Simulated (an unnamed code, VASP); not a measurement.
## GaN: VASP beside the unnamed code

Contents of INCAR:

```
SYSTEM = GaN
PREC     = Accurate       ! precision mode
ENCUT    = 520            ! plane-wave cutoff, eV
EDIFF    = 1E-6           ! SCF threshold, eV
ISMEAR   = 0              ! smearing method
SIGMA    = 0.05           ! smearing width, eV
LREAL    = .FALSE.        ! projectors in reciprocal space
LASPH    = .TRUE.         ! aspherical terms in the spheres
NELM     = 100            ! most SCF steps
ALGO     = Normal         ! electronic algorithm
ISIF     = 2              ! what is computed and relaxed
LWAVE    = .FALSE.        ! write WAVECAR
LCHARG   = .TRUE.         ! write CHGCAR
GGA      = CA             ! functional
LELF     = .TRUE.         ! ELF
LVHAR    = .TRUE.       
NBANDS   = 16             ! bands
```

The input KPOINTS:

```
Automatic mesh
0
G
  12 12 12
  0 0 0
```

POSCAR

```
GaN
1.0
    0.5493012318      2.5589398848      2.5589398848
    2.5589398848      0.5493012318      2.5589398848
    2.5589398848      2.5589398848      0.5493012318
Ga N
1 1
Direct
    0.0000000000      0.0000000000      0.0000000000
    0.7500000000      0.7500000000      0.7500000000
```

Input for the unnamed code:

```yaml
crystal:
  lattice:
    - [0.5493012318, 2.5589398848, 2.5589398848]
    - [2.5589398848, 0.5493012318, 2.5589398848]
    - [2.5589398848, 2.5589398848, 0.5493012318]
  atoms:
    - { symbol: Ga, position: [0.0, 0.0, 0.0] }
    - { symbol: "N", position: [0.75, 0.75, 0.75] }
basis:
  ecutwfc: 420
kpoints:
  mp_grid: { grid: [12, 12, 12] }
hamiltonian:
  xc: lda
scf:
  occupations: { method: gaussian, width: 0.05 }
output:
  forces: true
  stress: true
  eigenvalues: true
```

Alike in both runs: task single point; functional LDA; k mesh 12 × 12 × 12; occupations gaussian, width 0.05 eV; no spin polarisation.

```csv
,VASP,unnamed code
version,VASP 6.6.1,unnamed code
potentials or method,"VASP PAW LDA potentials, release 64 (Ga_d, N)","scalar-relativistic, plane waves, PAW"
plane-wave cutoff (eV),520,420
valence electrons in the cell,18,18
```

The unnamed code gave:

| Item | Value |
| --- | --- |
| gap on the k mesh at the Fermi level (eV) | none |
| pressure (GPa) | 19.0 |
| largest component of the traceless stress (GPa) | 30.11 |
| rms of the force components (eV/Å) | 0.007 |

Task: Which values does VASP return?

Result: gap on the k mesh at the Fermi level (eV): none; pressure (GPa): 20.2; largest component of the traceless stress (GPa): 30.54; rms of the force components (eV/Å): 0.056.

Atom by atom the forces differ by 0.063 eV/Å (rms over components). A gap of «none» marks a metal or a gap that the smearing closes.

Caveats: so large a pressure means that the cell lies far from this level's equilibrium, or that cutoff or potentials fall short (VASP).

Time and hardware:

|  | VASP | unnamed code |
| --- | --- | --- |
| wall time | not given | 11 s |
| run on | 1 core | 1 thread |
| processor | Intel Xeon Platinum 8559C (Emerald Rapids) | not recorded |
| launch command | `mpirun -np 1 vasp_std > vasp.out` | `dft run input.yaml --threads 1 --pin off --max-ram 1228MiB --backend cpu --events-out ev --progress --plain --runs-dir out` |

Each time is that of a single run on a host shared with other jobs, which can slow it. A run may also have computed things that aren't shown. The unnamed code was a development build.
